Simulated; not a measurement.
# Band structure of AgAsSe$_{2}$

```
Ag As Se
1.0
     1.95750    1.13016    6.79200
    -1.95750    1.13016    6.79200
     0.00000   -2.26033    6.79200
Ag As Se
1 1 2
Direct
  0.50000 0.50000 0.50000
  0.00000 0.00000 0.00000
  0.26000 0.26000 0.26000
  0.74000 0.74000 0.74000
```

Atoms are numbered in the order listed.

The cell is COD entry 1509200, as deposited and not checked against the literature; nothing was relaxed.

Level of theory: DFT, PBE, all-electron LAPW, scalar-relativistic.

Numerical set-up: a Γ-centred 7×7×7 k mesh, Fermi–Dirac smearing of 0.03 eV, basis error target 0.5 meV/atom, no spin polarisation.

Points in fractions of the reciprocal vectors of this cell: Γ (0, 0, 0), T (0.5, 0.5, 0.5), H2 (0.815, 0.185, 0.5), H0 (0.5, -0.185, 0.185), L (0.5, 0, 0), S0 (0.343, -0.343, 0), S2 (0.657, 0, 0.343), F (0.5, 0, 0.5). The path joins them by straight lines in the order Γ–T–H2–H0–L–Γ–S0–S2–F; legs that retrace an earlier one aren't tabulated. Energies are in eV from the Fermi level.

(1) Is there a gap?

(2) List the levels between -20 and 7 eV at the symmetry points.

Answers

(1) None at this level of theory (metallic, semimetallic, or a small gap that the functional closes).

(2) 
Γ: -14.94, -12.99, -9.11, -3.94 (×2), -3.92, -3.48 (×2), -2.74, -2.32 (×2), -1.92, -0.96 (×2), 0.41, 1.44 (×2), 3.10
T: -14.87, -13.20, -8.73, -4.36, -3.96 (×2), -3.48 (×2), -3.10, -2.02 (×2), -1.46 (×2), -1.30, 0.01, 1.89 (×2), 4.42, 5.52, 6.87 (×2)
H2: -12.79, -12.69, -11.14, -5.49, -5.27, -5.01, -3.80, -3.73, -3.52, -3.21, -3.05, -1.88, -1.86, -0.54, 0.95, 2.99, 3.39, 5.18, 5.54, 6.10
H0: -12.79, -12.69, -11.14, -5.49, -5.27, -5.01, -3.80, -3.73, -3.52, -3.21, -3.05, -1.88, -1.86, -0.54, 0.95, 2.99, 3.39, 5.18, 5.54, 6.10
L: -13.01, -12.99, -10.65, -5.98, -4.81, -4.51, -3.58, -3.23, -3.09, -2.94, -2.76, -2.47, -1.97, -1.77, 0.30, 3.30, 3.80, 4.77, 5.81, 5.91
S0: -12.75, -12.71, -11.16, -5.45, -5.25, -5.05, -3.95, -3.67, -3.52, -3.16, -3.10, -2.01, -1.78, -0.52, 1.44, 2.34, 3.56, 5.13, 5.77, 6.04
S2: -12.75, -12.71, -11.16, -5.45, -5.25, -5.05, -3.95, -3.67, -3.52, -3.16, -3.10, -2.01, -1.78, -0.52, 1.44, 2.34, 3.56, 5.13, 5.77, 6.04
F: -13.00, -12.99, -10.70, -5.83, -4.13, -4.01, -4.00, -3.97, -3.72, -3.59, -3.23, -2.34, -0.79, -0.53, 1.32, 2.01, 2.33, 3.38, 5.16

Cost: the run behind this (4 atoms in its input) needed 2.3 min on one thread (processor not recorded). The command was `dft run input.yaml --threads 1 --pin off --max-ram 3072MiB --backend cpu --events-out ev --progress --plain --runs-dir out`. The program was a development build.
